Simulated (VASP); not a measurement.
# TlF (I4/mmm) in VASP: equation of state

How stiff is TlF in PBE, and what volume does it want? The cell is scaled to several volumes.

Everything below comes from runs of VASP 6.6.1. Logs are shortened: lines on timing, memory, paths and dates and some standing lists are left out, and cuts for length are marked.

## Step 1: The structure

It takes space group I4/mmm (No. 139, tetragonal). Conventional cell: a = 3.804 Å, b = 3.804 Å, c = 6.120 Å, α = 90.00°, β = 90.00°, γ = 90.00°. Tl (site symmetry 4/mmm) has 6 F at 2.69 to 3.06 Å as nearest neighbours. Around F (site symmetry 4/mmm) lie 6 Tl at 2.69 to 3.06 Å.

## Step 2: Equation of state, PBE, 20.81 Å³/atom (volume scaled by 0.94)

Contents of INCAR:

```
SYSTEM = TlF
PREC     = Accurate       ! precision mode
ENCUT    = 520            ! plane-wave cutoff, eV
EDIFF    = 1E-7           ! SCF threshold, eV
ISMEAR   = -1             ! smearing method
SIGMA    = 0.05           ! smearing width, eV
LREAL    = .FALSE.        ! projectors in reciprocal space
LASPH    = .TRUE.         ! aspherical terms in the spheres
NELM     = 60             ! most SCF steps
ALGO     = Normal         ! electronic algorithm
ISIF     = 2              ! what is computed and relaxed
LWAVE    = .FALSE.        ! write WAVECAR
LCHARG   = .FALSE.        ! write CHGCAR
GGA      = PE             ! functional
NBANDS   = 17             ! bands
```

Contents of KPOINTS:

```
Automatic mesh
0
G
  10 10 10
  0 0 0
```

Contents of POSCAR:

```
TlF
1.0
   -1.8631727788      1.8631727788      2.9975334927
    1.8631727788     -1.8631727788      2.9975334927
    1.8631727788      1.8631727788     -2.9975334927
Tl F
1 1
Direct
    0.0000000000      0.0000000000      0.0000000000
    0.5000000000      0.5000000000      0.0000000000
```

Potentials or basis: VASP PAW PBE potentials, release 64 (Tl_d, F).

Run with:

```sh
cat potpaw_PBE.64/Tl_d/POTCAR potpaw_PBE.64/F/POTCAR > POTCAR
mpirun -np 1 vasp_std > vasp.out
```

OUTCAR:

```text
SYSTEM = TlF
   PREC = Accurate
   ENCUT = 520
   EDIFF = 1E-7
   ISMEAR = -1
   LREAL = .FALSE.
   LASPH = .TRUE.
   NELM = 60
   ISIF = 2
   GGA = PE

 ion  position               nearest neighbor table
   1  0.000  0.000  0.000-   2 2.63   2 2.63   2 2.63   2 2.63   2 3.00   2 3.00
   2  0.500  0.500  0.000-   1 2.63   1 2.63   1 2.63   1 2.63   1 3.00   1 3.00

  LATTYP: Found a body centered tetragonal cell.
 ALAT       =     3.7263455576
 C/A-ratio  =     1.6088328076

  Lattice vectors:

 A1 = (  -1.8631727788,   1.8631727788,   2.9975334927)
 A2 = (   1.8631727788,  -1.8631727788,   2.9975334927)
 A3 = (   1.8631727788,   1.8631727788,  -2.9975334927)

Analysis of symmetry for initial positions (statically):
=====================================================================
 Subroutine PRICEL returns:
 Original cell was already a primitive cell.

 Routine SETGRP: Setting up the symmetry group for a
 body centered tetragonal supercell.

 Subroutine GETGRP returns: Found 16 space group operations
 (whereof 16 operations were pure point group operations)
 out of a pool of 16 trial point group operations.

The static configuration has the point symmetry D_4h.

Analysis of symmetry for dynamics (positions and initial velocities):
=====================================================================
 Subroutine PRICEL returns:
 Original cell was already a primitive cell.

 Routine SETGRP: Setting up the symmetry group for a
 body centered tetragonal supercell.

 Subroutine GETGRP returns: Found 16 space group operations
 (whereof 16 operations were pure point group operations)
 out of a pool of 16 trial point group operations.

The dynamic configuration has the point symmetry D_4h.

 Subroutine INISYM returns: Found 16 space group operations
 (whereof 16 operations are pure point group operations),
 and found     1 'primitive' translations

----------------------------------------------------------------------------------------

                                     Primitive cell

  volume of cell :      41.6227

  direct lattice vectors                    reciprocal lattice vectors
    -1.863172779  1.863172779  2.997533493     0.000000000  0.268359438  0.166803808
     1.863172779 -1.863172779  2.997533493     0.268359438  0.000000000  0.166803808
     1.863172779  1.863172779 -2.997533493     0.268359438  0.268359438  0.000000000

  length of vectors
     3.990993942  3.990993942  3.990993942     0.315975154  0.315975154  0.379517557

  position of ions in fractional coordinates (direct lattice)
     0.000000000  0.000000000  0.000000000
     0.500000000  0.500000000  0.000000000

  ion indices of the primitive-cell ions
   primitive index   ion index
                 1           1
                 2           2

----------------------------------------------------------------------------------------

 KPOINTS: Automatic mesh

Automatic generation of k-mesh.
 Grid dimensions read from file:
 generate k-points for:   10   10   10

 Generating k-lattice:

  Cartesian coordinates                     Fractional coordinates (reciprocal lattice)
     0.000000000  0.026835944  0.016680381     0.100000000  0.000000000  0.000000000
     0.026835944  0.000000000  0.016680381     0.000000000  0.100000000  0.000000000
     0.026835944  0.026835944  0.000000000     0.000000000  0.000000000  0.100000000

  Length of vectors
     0.031597515  0.031597515  0.037951756

  Shift w.r.t. Gamma in fractional coordinates (k-lattice)
     0.000000000  0.000000000  0.000000000

 Subroutine IBZKPT returns following result:
 ===========================================

 Found    102 irreducible k-points:

 Following reciprocal coordinates:
            Coordinates               Weight
  0.000000  0.000000  0.000000      1.000000
  0.100000 -0.000000  0.000000      8.000000
  0.200000 -0.000000  0.000000      8.000000
  0.300000  0.000000  0.000000      8.000000
  0.400000  0.000000  0.000000      8.000000
  0.500000  0.000000 -0.000000      4.000000
[... 42 lines left out ...]
 -0.100000  0.300000  0.100000      8.000000
  0.400000  0.400000  0.100000      4.000000
 [... further k-points ...]
   k-points           NKPTS =    102   k-points in BZ     NKDIM =    102   number of bands    NBANDS=     17
   number of dos      NEDOS =    301   number of ions     NIONS =      2
   total plane-waves  NPLWV =  27000
   dimension x,y,z NGX =    30 NGY =   30 NGZ =   30
   dimension x,y,z NGXF=    60 NGYF=   60 NGZF=   60
   ions per type =               1   1
   NGX,Y,Z   is equivalent  to a cutoff of  12.50, 12.50, 12.50 a.u.
   NGXF,Y,Z  is equivalent  to a cutoff of  24.99, 24.99, 24.99 a.u.
 SYSTEM =  TlF
   PREC   = accura    normal or accurate (medium, high low for compatibility)
   ISTART =      0    job   : 0-new  1-cont  2-samecut
   ICHARG =      2    charge: 1-file 2-atom 10-const
   ISPIN  =      1    spin polarized calculation?
[... 43 lines left out ...]
 cond. band min:       4.7838609724   @ k =   0.5000   0.0000  -0.0000
 fundamental gap:      1.8171554222
 Fermi energy:         3.8771513566

 k-point     1 :       0.0000    0.0000    0.0000
  band No.  band energies     occupation
      1     -18.5428      2.00000
      2      -6.7436      2.00000
      3      -6.6785      2.00000
      4      -6.6785      2.00000
      5      -6.6546      2.00000
      6      -6.4824      2.00000
[... 9 lines left out ...]
     16      16.3165      0.00000
     17      16.4333      0.00000

 k-point     2 :       0.1000   -0.0000    0.0000
  band No.  band energies     occupation
      1     -18.5341      2.00000
      2      -6.7340      2.00000
      3      -6.6849      2.00000
      4      -6.6703      2.00000
      5      -6.6538      2.00000
      6      -6.5026      2.00000
[... 9 lines left out ...]
     16      16.7253      0.00000
     17      16.8093      0.00000

 k-point     3 :       0.2000   -0.0000    0.0000
  band No.  band energies     occupation
      1     -18.5116      2.00000
      2      -6.7346      2.00000
      3      -6.7105      2.00000
      4      -6.6543      2.00000
      5      -6.6207      2.00000
      6      -6.5489      2.00000
[... 9 lines left out ...]
     16      17.3589      0.00000
     17      17.7903      0.00000

 k-point     4 :       0.3000    0.0000    0.0000
  band No.  band energies     occupation
      1     -18.4835      2.00000
      2      -6.7689      2.00000
      3      -6.7380      2.00000
      4      -6.6678      2.00000
      5      -6.5705      2.00000
      6      -6.5577      2.00000
[... 9 lines left out ...]
     16      18.0891      0.00000
     17      18.5409      0.00000

 k-point     5 :       0.4000    0.0000    0.0000
  band No.  band energies     occupation
      1     -18.4608      2.00000
      2      -6.8033      2.00000
      3      -6.7642      2.00000
      4      -6.7083      2.00000
      5      -6.5566      2.00000
      6      -6.5019      2.00000
[... 9 lines left out ...]
     16      18.4502      0.00000
     17      18.7915      0.00000

 k-point     6 :       0.5000    0.0000   -0.0000
  band No.  band energies     occupation
      1     -18.4522      2.00000
      2      -6.8169      2.00000
      3      -6.7756      2.00000
      4      -6.7262      2.00000
      5      -6.5485      2.00000
      6      -6.4800      2.00000
[... 9 lines left out ...]
     16      18.2200      0.00000
     17      19.1687      0.00000
[... 601 lines left out ...]
 k-point    37 :       0.2000    0.2000    0.1000
  band No.  band energies     occupation
      1     -18.4634      2.00000
      2      -6.7054      2.00000
      3      -6.7004      2.00000
      4      -6.6716      2.00000
      5      -6.5302      2.00000
      6      -6.4911      2.00000
[... 9 lines left out ...]
     16      18.7745      0.00000
     17      20.4140      0.00000

 k-point    38 :       0.3000    0.2000    0.1000
  band No.  band energies     occupation
      1     -18.4552      2.00000
      2      -6.7249      2.00000
      3      -6.6714      2.00000
      4      -6.6438      2.00000
      5      -6.5087      2.00000
      6      -6.4700      2.00000
[... 9 lines left out ...]
     16      18.9359      0.00000
     17      21.1393      0.00000

 k-point    39 :       0.4000    0.2000    0.1000
  band No.  band energies     occupation
      1     -18.4536      2.00000
      2      -6.7402      2.00000
      3      -6.6582      2.00000
      4      -6.6256      2.00000
      5      -6.5158      2.00000
      6      -6.4477      2.00000
[... 9 lines left out ...]
     16      18.6941      0.00000
     17      21.0757      0.00000

 k-point    40 :       0.5000    0.2000    0.1000
  band No.  band energies     occupation
      1     -18.4590      2.00000
      2      -6.7480      2.00000
      3      -6.6622      2.00000
      4      -6.6370      2.00000
      5      -6.5046      2.00000
      6      -6.4649      2.00000
[... 9 lines left out ...]
     16      18.1134      0.00000
     17      21.6725      0.00000

 [... further k-points ...]

------------------------ aborting loop because EDIFF is reached ----------------------------------------

  FORCE on cell =-STRESS in cart. coord.  units (eV):
  Direction    XX          YY          ZZ          XY          YZ          ZX
  --------------------------------------------------------------------------------------
  -------------------------------------------------------------------------------------
  Total        1.9300996      1.9300996      0.2082454      0.0000000      0.0000000      0.0000000
  in kB       74.2950709     74.2950709      8.0159618      0.0000000      0.0000000      0.0000000
  external PRESSURE =      52.2020345 kB  Pullay stress =       0.0000000 kB

 VOLUME and BASIS-vectors are now :
 -----------------------------------------------------------------------------
  energy-cutoff  :      520.00
  volume of cell :       41.62
      direct lattice vectors                 reciprocal lattice vectors
    -1.863172779  1.863172779  2.997533493     0.000000000  0.268359438  0.166803808
     1.863172779 -1.863172779  2.997533493     0.268359438  0.000000000  0.166803808
     1.863172779  1.863172779 -2.997533493     0.268359438  0.268359438  0.000000000

 POSITION                                       TOTAL-FORCE (eV/Angst)
 -----------------------------------------------------------------------------------
      0.00000      0.00000      0.00000         0.000000     -0.000000     -0.000000
      0.00000      0.00000      2.99753        -0.000000      0.000000      0.000000
 -----------------------------------------------------------------------------------
    total drift:                                0.000000     -0.000000      0.000000

  FREE ENERGIE OF THE ION-ELECTRON SYSTEM (eV)
  ---------------------------------------------------
  free  energy   TOTEN  =        -7.3324705880 eV

  energy  without entropy=       -7.3324705878  energy(sigma->0) =       -7.33247059
```

It took 41 s on 1 thread of AMD EPYC 9R45 (Zen 5), shared host; peak memory 0.18 GiB.

What came out:

```yaml
Free_energy: -7.3325 eV
Pressure: 5.2 GPa
Band_gap_on_the_k_mesh: 1.82 eV, direct
```

Caveat: spin-orbit coupling is left out, which as a rule narrows the gap of such compounds by several tenths of an eV.

## Step 3: Equation of state, PBE, 21.25 Å³/atom (volume scaled by 0.96)

Contents of INCAR:

```
SYSTEM = TlF
ALGO     = Normal         ! electronic algorithm
EDIFF    = 1E-7           ! SCF threshold, eV
ENCUT    = 520            ! plane-wave cutoff, eV
GGA      = PE             ! functional
ISIF     = 2              ! what is computed and relaxed
ISMEAR   = -1             ! smearing method
LASPH    = .TRUE.         ! aspherical terms in the spheres
LCHARG   = .FALSE.        ! write CHGCAR
LREAL    = .FALSE.        ! projectors in reciprocal space
LWAVE    = .FALSE.        ! write WAVECAR
NBANDS   = 17             ! bands
NELM     = 60             ! most SCF steps
PREC     = Accurate       ! precision mode
SIGMA    = 0.05           ! smearing width, eV
```

Contents of KPOINTS:

```
k-points
0
G
  10 10 10
  0 0 0
```

Contents of POSCAR:

```
TlF
1.0
   -1.8762941462      1.8762941462      3.0186435790
    1.8762941462     -1.8762941462      3.0186435790
    1.8762941462      1.8762941462     -3.0186435790
Tl F
1 1
Direct
    0.0000000000      0.0000000000      0.0000000000
    0.5000000000      0.5000000000      0.0000000000
```

Potentials or basis: VASP PAW PBE potentials, release 64 (Tl_d, F).

Run with:

```sh
cat potpaw_PBE.64/Tl_d/POTCAR potpaw_PBE.64/F/POTCAR > POTCAR
mpirun -np 1 vasp_std > vasp.out
```

Wall time 42 s (1 thread of AMD EPYC 9R45 (Zen 5), shared host); peak memory 0.18 GiB.

It converged, with:

* Free energy: -7.3595 eV
* Pressure: 4.1 GPa
* Band gap on the k mesh: 1.90 eV, direct

Caveat: spin-orbit coupling is left out, which as a rule narrows the gap of such compounds by several tenths of an eV.

## Step 4: Equation of state, PBE, 21.70 Å³/atom (volume scaled by 0.98)

Contents of INCAR:

```
SYSTEM = TlF
PREC = Accurate
ENCUT = 520
EDIFF = 1E-7
ISMEAR = -1
SIGMA = 0.05
LREAL = .FALSE.
LASPH = .TRUE.
NELM = 100
ALGO = Normal
ISIF = 2
LWAVE = .FALSE.
LCHARG = .FALSE.
GGA = PE
NBANDS = 17
```

Contents of KPOINTS:

```
Automatic mesh
0
G
  10 10 10
  0 0 0
```

Contents of POSCAR:

```
TlF
1.0
   -1.8892345147      1.8892345147      3.0394624684
    1.8892345147     -1.8892345147      3.0394624684
    1.8892345147      1.8892345147     -3.0394624684
Tl F
1 1
Direct
    0.0000000000      0.0000000000      0.0000000000
    0.5000000000      0.5000000000      0.0000000000
```

Run with:

```sh
cat potpaw_PBE.64/Tl_d/POTCAR potpaw_PBE.64/F/POTCAR > POTCAR
mpirun -np 1 vasp_std > vasp.out
```

Wall time 40 s (1 thread of AMD EPYC 9R45 (Zen 5), shared host); peak memory 0.18 GiB.

The run converged. Its results:

```yaml
Free_energy: -7.3808 eV
Pressure: 3.2 GPa
Band_gap_on_the_k_mesh: 1.97 eV, direct
```

Caveat: spin-orbit coupling is left out, which as a rule narrows the gap of such compounds by several tenths of an eV.

## Step 5: Equation of state, PBE, 22.58 Å³/atom (volume scaled by 1.02)

Contents of INCAR:

```
PREC     = Accurate       # precision mode
ENCUT    = 520            # plane-wave cutoff, eV
EDIFF    = 1E-7           # SCF threshold, eV
ISMEAR   = -1             # smearing method
SIGMA    = 0.05           # smearing width, eV
LREAL    = F              # projectors in reciprocal space
LASPH    = T              # aspherical terms in the spheres
NELM     = 100            # most SCF steps
ALGO     = Normal         # electronic algorithm
ISIF     = 2              # what is computed and relaxed
LWAVE    = F              # write WAVECAR
LCHARG   = F              # write CHGCAR
GGA      = PE             # functional
NBANDS   = 17             # bands
```

Contents of KPOINTS:

```
regular mesh
0
Gamma
  10 10 10
```

Contents of POSCAR:

```
TlF
1.0
   -1.9145963936      1.9145963936      3.0802654913
    1.9145963936     -1.9145963936      3.0802654913
    1.9145963936      1.9145963936     -3.0802654913
Tl F
1 1
Direct
    0.0000000000      0.0000000000      0.0000000000
    0.5000000000      0.5000000000      0.0000000000
```

Run with:

```sh
cat potpaw_PBE.64/Tl_d/POTCAR potpaw_PBE.64/F/POTCAR > POTCAR
mpirun -np 1 vasp_std > vasp.out
```

Wall time 41 s (1 thread of AMD EPYC 9R45 (Zen 5), shared host); peak memory 0.19 GiB.

Results (log left out):

| Property | Result |
| --- | --- |
| Free energy | -7.4089 eV |
| Pressure | 1.5 GPa |
| Band gap on the k mesh | 2.11 eV, direct |

Caveat: spin-orbit coupling is left out, which as a rule narrows the gap of such compounds by several tenths of an eV.

## Step 6: Equation of state, PBE, 23.03 Å³/atom (volume scaled by 1.04)

Contents of INCAR:

```
ALGO     = Normal         # electronic algorithm
EDIFF    = 1E-7           # SCF threshold, eV
ENCUT    = 520            # plane-wave cutoff, eV
GGA      = PE             # functional
ISIF     = 2              # what is computed and relaxed
ISMEAR   = -1             # smearing method
LASPH    = True           # aspherical terms in the spheres
LCHARG   = False          # write CHGCAR
LREAL    = False          # projectors in reciprocal space
LWAVE    = False          # write WAVECAR
NBANDS   = 17             # bands
NELM     = 100            # most SCF steps
PREC     = Accurate       # precision mode
SIGMA    = 0.05           # smearing width, eV
```

Contents of KPOINTS:

```
k-points
0
Gamma
  10 10 10
```

Contents of POSCAR:

```
TlF
1.0
   -1.9270291861      1.9270291861      3.1002677757
    1.9270291861     -1.9270291861      3.1002677757
    1.9270291861      1.9270291861     -3.1002677757
Tl F
1 1
Direct
    0.0000000000      0.0000000000      0.0000000000
    0.5000000000      0.5000000000      0.0000000000
```

Potentials or basis: VASP PAW PBE potentials, release 64 (Tl_d, F).

Run with:

```sh
cat potpaw_PBE.64/Tl_d/POTCAR potpaw_PBE.64/F/POTCAR > POTCAR
mpirun -np 1 vasp_std > vasp.out
```

Wall time 47 s (1 thread of AMD EPYC 9R45 (Zen 5), shared host); peak memory 0.19 GiB.

Results (log left out):

```yaml
Free_energy: -7.4166 eV
Pressure: 0.9 GPa
Band_gap_on_the_k_mesh: 2.18 eV, direct
```

Caveat: spin-orbit coupling is left out, which as a rule narrows the gap of such compounds by several tenths of an eV.

## Step 7: Equation of state, PBE, 23.47 Å³/atom (volume scaled by 1.06)

Contents of INCAR:

```
SYSTEM = TlF
PREC = Accurate
ENCUT = 520
EDIFF = 1E-7
ISMEAR = -1
SIGMA = 0.05
LREAL = .FALSE.
LASPH = .TRUE.
NELM = 100
ALGO = Normal
ISIF = 2
LWAVE = .FALSE.
LCHARG = .FALSE.
GGA = PE
NBANDS = 17
```

Contents of KPOINTS:

```
regular mesh
0
G
  10 10 10
  0 0 0
```

Contents of POSCAR:

```
TlF
1.0
   -1.9393035882      1.9393035882      3.1200152366
    1.9393035882     -1.9393035882      3.1200152366
    1.9393035882      1.9393035882     -3.1200152366
Tl F
1 1
Direct
    0.0000000000      0.0000000000      0.0000000000
    0.5000000000      0.5000000000      0.0000000000
```

Run with:

```sh
cat potpaw_PBE.64/Tl_d/POTCAR potpaw_PBE.64/F/POTCAR > POTCAR
mpirun -np 1 vasp_std > vasp.out
```

It took 44 s on 1 thread of AMD EPYC 9R45 (Zen 5), shared host; peak memory 0.19 GiB.

The run converged. Its results:

```
Free energy            : -7.4207 eV
Pressure               : 0.3 GPa
Band gap on the k mesh : 2.24 eV, direct
```

Caveat: spin-orbit coupling is left out, which as a rule narrows the gap of such compounds by several tenths of an eV.

## Step 8: Equation of state, PBE

Potentials or basis: VASP PAW PBE potentials, release 64 (Tl_d, F).

No new run: the results of the series are fitted here.

Results:

| Property | Result |
| --- | --- |
| Equilibrium volume | 23.82 Å³/atom (rough: see the caveat) |
| Bulk modulus at fixed shape and positions | 29 GPa (rough) |

Energy against volume, from the lowest point:
| volume (Å³/atom) | energy (meV/atom) |
| --- | --- |
| 20.811 | 44.13 |
| 21.254 | 30.62 |
| 21.697 | 19.95 |
| 22.140 | 11.80 |
| 22.583 | 5.94 |
| 23.025 | 2.06 |
| 23.468 | 0.00 |

Caveat: the minimum lies near or beyond the end of the volumes run; the cell was scaled at fixed shape and fractional positions, which overstates the stiffness of a crystal with free parameters, most of all of layers and chains. Spin-orbit coupling is left out, which matters for the levels of Tl.
